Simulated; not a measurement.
# Sc2ZnS4: a single-point run

Wanted: field gradients for Sc2ZnS4.

Computed with an electronic-structure code (DFT, PBE, plane-wave PAW, default files, scalar-relativistic, unless a step's input says otherwise).

### 1 Starting point

Symmetry: Fd-3m, No. 227, cubic system. Conventional cell: a = 10.500 Å, b = 10.500 Å, c = 10.500 Å, α = 90.00°, β = 90.00°, γ = 90.00°. Around Sc (site symmetry -3m) lie 6 S at 2.58 Å. Zn (site symmetry -43m) is surrounded by 4 S at 2.35 Å. S (site symmetry 3m) has 1 Zn at 2.35 Å and 3 Sc at 2.58 Å as nearest neighbours.

As a file:

```
Sc Zn S
1.0
     0.00000    5.25020    5.25020
     5.25020    0.00000    5.25020
     5.25020    5.25020    0.00000
Sc Zn S
4 2 8
Direct
  0.12500 0.62500 0.62500
  0.62500 0.12500 0.62500
  0.62500 0.62500 0.12500
  0.62500 0.62500 0.62500
  0.25000 0.25000 0.25000
  0.00000 0.00000 0.00000
  0.86183 0.37939 0.37939
  0.37939 0.86183 0.37939
  0.37939 0.37939 0.86183
  0.37939 0.37939 0.37939
  0.38817 0.87061 0.87061
  0.87061 0.38817 0.87061
  0.87061 0.87061 0.38817
  0.87061 0.87061 0.87061
```

### 2 The run

The input, input.yaml:

```yaml
crystal:
  lattice:
    - [0.0, 5.2502011334, 5.2502011334]
    - [5.2502011334, 0.0, 5.2502011334]
    - [5.2502011334, 5.2502011334, 0.0]
  atoms:
    - { symbol: Sc, position: [0.125, 0.625, 0.625] }
    - { symbol: Sc, position: [0.625, 0.125, 0.625] }
    - { symbol: Sc, position: [0.625, 0.625, 0.125] }
    - { symbol: Sc, position: [0.625, 0.625, 0.625] }
    - { symbol: Zn, position: [0.25, 0.25, 0.25] }
    - { symbol: Zn, position: [0.0, 0.0, 0.0] }
    - { symbol: S, position: [0.86183253, 0.3793891567, 0.3793891567] }
    - { symbol: S, position: [0.3793891567, 0.86183253, 0.3793891567] }
    - { symbol: S, position: [0.3793891567, 0.3793891567, 0.86183253] }
    - { symbol: S, position: [0.3793891567, 0.3793891567, 0.3793891567] }
    - { symbol: S, position: [0.38816747, 0.8706108433, 0.8706108433] }
    - { symbol: S, position: [0.8706108433, 0.38816747, 0.8706108433] }
    - { symbol: S, position: [0.8706108433, 0.8706108433, 0.38816747] }
    - { symbol: S, position: [0.8706108433, 0.8706108433, 0.8706108433] }
kpoints:
  mp_grid: { grid: [1, 1, 1] }
scf:
  occupations: { method: fermi_dirac, width: 0.02 }
  max_iter: 60
hamiltonian:
  xc: pbe
  pseudopotentials: { kind: paw }
output:
  forces: true
  stress: true
  populations: true
  efg:
    quadrupole_moments_barn: { Sc: -0.22, Zn: 0.122, S: -0.0694 }
    contact_densities: true
```

Command:

```console
$ dft run input.yaml --threads 1 --pin off --max-ram 2560MiB --backend cpu --events-out ev --progress --plain --runs-dir out
```

What happens when this is run?

This run ends as converged. That alone doesn't make the input a sound one.

Look at the input: kpoints.mp_grid.grid is [1, 1, 1]. Band dispersion is ignored when only one k-point is used.

Run again and compare: set kpoints.mp_grid.grid to [5, 5, 5].

Time and hardware: of two timed runs behind this (inputs of 14 atoms), the shorter took 2.9 s of wall time and the longer 11 s, on one thread of Intel Xeon 6975P-C (Granite Rapids). The hosts were shared, so the times are rough. The program was a development build.
